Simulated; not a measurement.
# NbAs: the effect of functional

Crystal: NbAs.

```
Nb As
1.0
    -1.74856    1.74856    5.91685
     1.74856   -1.74856    5.91685
     1.74856    1.74856   -5.91685
Nb As
2 2
Direct
  0.50000 0.00000 0.50000
  0.75000 0.75000 0.00000
  0.91600 0.41600 0.50000
  0.16600 0.16600 0.00000
```

The cell isn't the ideal one: volume scaled by 1.04.

Alike in all runs:

```yaml
Program: an electronic-structure code
Task: single point
Potentials_or_basis: all-electron LAPW, scalar-relativistic
Cutoff: 239 eV (chosen from the basis error)
Basis_error_allowed: 0.002 eV/atom
k_mesh: 11 × 11 × 11
Occupations: fermi-dirac, width 0.05 eV
Spin: no spin polarisation
```

```tsv
functional	pressure (GPa)	largest force (eV/Å)
LDA	?	?
PBEsol	-8.4	0.24
r2SCAN	-4.6	0.23
```

**Question.** What does the run with functional LDA give?

**Answer.** Pressure -11.3 GPa; largest force 0.23 eV/Å.

Wall-clock times with 4 atoms in the input: PBEsol single point, 2.6 min; LDA single point, 2.6 min; r2SCAN single point, 3.1 min. They ran on 2 threads of Arm Neoverse V1. This isn't a like-for-like benchmark. The hosts were shared, so the times are rough. The program was a development build.
